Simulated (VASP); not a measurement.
# SiO₂: convergence, relaxation of the atoms

SiO₂, P1 (no. 1), 9 atoms in the cell. PBE, relaxation of the atoms; PAW potentials Si, O (PBE set). VASP 6.6.1.

Wanted: energy within 1 meV/atom; two shortest distances of each atom within 0.01 Å.

POSCAR:
```
SiO2
1.0
    4.9149661767      0.0000000000      0.0000000000
   -2.4574830884      4.2564855678      0.0000000000
    0.0000000000      0.0000000000      5.4313011400
Si O
3 6
Direct
    0.4872370000      0.0109120000      0.3350630000
   -0.0042340000      0.4811860000      0.6698750000
    0.5350160000      0.5380860000      0.0021650000
    0.8669740000      0.5846070000      0.8862640000
    0.7258370000      0.1390580000      0.5398070000
    0.4289260000      0.2674080000      0.2088930000
    0.1378240000      0.7241290000      0.4491760000
    0.6000200000      0.8744300000      0.1285810000
    0.2224000000      0.3801850000      0.7801760000
```

The series start from Force threshold EDIFFG (eV/Å): -0.02; Electronic threshold EDIFF (eV): 1e-6; Relaxation method: conjugate gradient, POTIM 0.5; Mixing and least electronic steps: default. Each series keeps the choices made before it, and each single choice may use up half of a tolerance.

## Force threshold EDIFFG (eV/Å)

| Force threshold EDIFFG (eV/Å) | Energy less reference (meV/atom) | Two shortest distances of each atom, largest deviation (Å) | Time (s) |
|---|---|---|---|
| -0.1 | 0.2 | 0.003 | 128 |
| -0.05 | 0.1 | 0.001 | 123 |
| -0.03 | 0.1 | 0.001 | 123 |
| -0.02 | 0.0 | 0.001 | 131 |
| -0.01 | 0.0 | 0.000 | 215 |
| -0.005 | 0.0 | 0.000 | 258 |
| -0.002 (reference) | 0.0 | 0.000 | 274 |

Chosen: -0.1, the loosest value from which every tighter one stays within half of the tolerance.

## Electronic threshold EDIFF (eV)

| Electronic threshold EDIFF (eV) | Energy less reference (meV/atom) | Two shortest distances of each atom, largest deviation (Å) | Time (s) |
|---|---|---|---|
| 0.001 | 0.1 | 0.001 | 80 |
| 0.0001 | -0.1 | 0.002 | 124 |
| 1e-5 | 0.0 | 0.001 | 97 |
| 1e-6 | 0.0 | 0.000 | 128 |
| 1e-7 (reference) | 0.0 | 0.000 | 130 |

Chosen: 0.001.

## Relaxation method

| Relaxation method | Energy less reference (meV/atom) | Two shortest distances of each atom, largest deviation (Å) |
|---|---|---|
| conjugate gradient, POTIM 0.5 | 0.0 | 0.000 |
| conjugate gradient, POTIM 0.2 | -0.2 | 0.001 |
| conjugate gradient, POTIM 1.0 | -0.2 | 0.002 |
| quasi-Newton, POTIM 0.5 | 0.0 | 0.004 |
| quasi-Newton, POTIM 0.3, 10 steps kept | 0.0 | 0.001 |
| quasi-Newton, POTIM 0.5, at least 5 electronic steps | 0.0 | 0.003 |
| damped dynamics, POTIM 0.2, SMASS 0.4 | -0.3 | 0.003 |
| damped dynamics, POTIM 0.4, SMASS 0.8 | crashed | crashed |
| velocity quench, POTIM 0.1 | 0.2 | 0.002 |

Chosen: quasi-Newton, POTIM 0.3, 10 steps kept; it ran faster than the first row here, though the host's load varied.

VASP's message at the runs that stop: internal error in: us.F  at line: 1398 internal ERROR SETYLM_AUG: 30 -18 55 55 29 1 -19 If you are not a developer, you should not encounter this problem. Please submit a bug report.

## Mixing and least electronic steps

| Mixing and least electronic steps | Energy less reference (meV/atom) | Two shortest distances of each atom, largest deviation (Å) | SCF iterations |
|---|---|---|---|
| default | 0.0 | 0.000 | 50 |
| MAXMIX 40 | 0.3 | 0.002 | 44 |
| NELMIN 4 | 0.1 | 0.002 | 52 |
| NELMIN 4, MAXMIX 40 | 0.1 | 0.002 | 51 |
| ALGO Fast | 0.2 | 0.003 | 46 |

Chosen: MAXMIX 40; it ran faster than the first row here, though the host's load varied.

## All choices together

| Input | Energy less reference (meV/atom) | Two shortest distances of each atom, largest deviation (Å) |
|---|---|---|
| program defaults (naive) | 0.2 | 0.003 |
| chosen settings | 0.6 | 0.005 |
| reference settings throughout | 0.0 | 0.000 |

The tolerance is met.

## The input

INCAR:
```
PREC = Normal
ENCUT = 500
EDIFF = 0.001
ISMEAR = 0
SIGMA = 0.05
LREAL = False
LASPH = True
NELM = 100
ALGO = Normal
LWAVE = False
LCHARG = False
IBRION = 1
NSW = 150
ISIF = 2
EDIFFG = -0.1
POTIM = 0.3
KPAR = 8
NFREE = 10
MAXMIX = 40
```

KPOINTS:
```
k-points
0
Gamma
  4 4 3
```

Commands:
```
cat potpaw_PBE.64/Si/POTCAR potpaw_PBE.64/O/POTCAR > POTCAR
mpirun -np 8 vasp_std > vasp.out
```

The naive input happens to agree within the tolerance here, in 88 s.

Limits: the start was distorted on purpose (atoms moved at random), so the space group given is the start's and not the crystal's.

The chosen input took VASP 6.6.1 26 s on 8 cores (Intel Xeon Platinum 8488C (Sapphire Rapids)), a shared host.

## An input that fails: ionic step far too long

VASP's message: internal error in: us.F  at line: 1398 internal ERROR SETYLM_AUG: -25 -39 33 33 -26 1 -40 If you are not a developer, you should not encounter this problem. Please submit a bug report.

Changes against the starting input:
```
- NELM = 100
- IBRION = 2
- NSW = 150
- POTIM = 0.5
+ NELM = 60
+ IBRION = 3
+ NSW = 30
+ POTIM = 5.0
+ SMASS = 0.4
```
